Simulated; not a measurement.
**What moves the field gradients of CrPb₂O₅?**

Cell of run 1: a structure deposited in the COD, taken as it stands.

```cif
data_CrPb2O5
_symmetry_space_group_name_H-M 'C2/m'
_symmetry_Int_Tables_number 12
_cell_length_a 14.0010
_cell_length_b 5.6750
_cell_length_c 7.1370
_cell_angle_alpha 90.000
_cell_angle_beta 115.220
_cell_angle_gamma 90.000
loop_
_atom_site_label
_atom_site_type_symbol
_atom_site_symmetry_multiplicity
_atom_site_Wyckoff_symbol
_atom_site_fract_x
_atom_site_fract_y
_atom_site_fract_z
Cr Cr 4 i 0.1693 0.0000 0.1593
Pb3 Pb 4 i 0.4794 0.0000 0.2328
Pb5 Pb 4 i 0.8569 0.0000 0.3870
O7 O 4 i 0.0930 0.0000 0.8984
O9 O 4 i 0.2989 0.0000 0.2005
O11 O 8 j 0.6448 0.7345 0.2662
O15 O 4 h 0.5000 0.2413 0.5000
```

One atom of each set is listed; the run and its k-mesh use a cell of 16 atoms with edges of 7.55, 7.55, 7.14 Å.

Relaxed positions (PBE, cell held):

Cr (0.1701, 0.0000, 0.1612)
Pb3 (0.4814, 0.0000, 0.2314)
Pb5 (0.8555, 0.0000, 0.3854)
O7 (0.0919, 0.0000, 0.9089)
O9 (0.2949, 0.0000, 0.1965)
O11 (0.6488, 0.7356, 0.2744)
O15 (0.5000, 0.2474, 0.5000)

All runs are DFT with the program (plane waves and PAW, scalar-relativistic unless spin–orbit coupling is named, Γ-centred meshes, Fermi–Dirac smearing where given) in this cell.

Run 1: PBE, atoms as given; 420 eV, 4×4×3 k-points, smearing 0.02 eV.
Run 2: PBE, atoms relaxed; 420 eV, 4×4×3 k-points, smearing 0.02 eV.
Run 3: r2SCAN, at the relaxed atoms; 500 eV, 4×4×3 k-points, smearing 0.02 eV.
Run 4: PBE with spin–orbit coupling, at the relaxed atoms; 420 eV, 4×4×3 k-points, smearing 0.02 eV.

Q: What does each run give, and what moves the gradients most?

A: 

```csv
run,Cr V_zz (η),Pb3 V_zz (η),Pb5 V_zz (η),O7 V_zz (η)
1,1.51 (0.33),-47.6 (0.67),-36.0 (0.62),3.79 (0.21)
2,-1.13 (0.17),-45.2 (0.75),-39.0 (0.72),2.72 (0.08)
3,-1.08 (0.25),-46.4 (0.72),-39.9 (0.70),3.15 (0.04)
4,-1.12 (0.14),-45.9 (0.73),-39.8 (0.70),2.75 (0.05)
```

V_zz in 10²¹ V/m²; 4 of the 7 sets of like atoms are followed. Against run 1, the gradient tensors on these sites move by at most 6.75 in run 2 (Pb5), 7.05 in run 3 (Pb5), 6.74 in run 4 (Pb5). Taken one at a time, the positions of the atoms (as given or relaxed) move the tensors on these sites by up to 6.75 (largest principal value of the change, on Pb5), the functional (r2SCAN with its higher cutoff) by 1.39 (Pb3), spin–orbit coupling by 0.84 (Pb5). On some sites the largest principal value moves to another axis from run to run, and the sign of V_zz can flip with it. On O7 V_xx and V_yy change places between runs (or their axes turn by over 50°), so η hides a larger change.

In runs 1, 3 the atoms aren't at the calculated equilibrium (largest force 1.9, 0.55 eV/Å).

Run times: 4 timed runs behind this (inputs of 16 atoms) took 44 s to 7.2 min of wall time each, on one thread of Arm Neoverse V1. Launch command: `dft run input.yaml --threads 1 --pin off --max-ram 3072MiB --backend cpu --events-out ev --progress --plain --runs-dir out`. The hosts were shared, so the times are rough. The program was a development build.
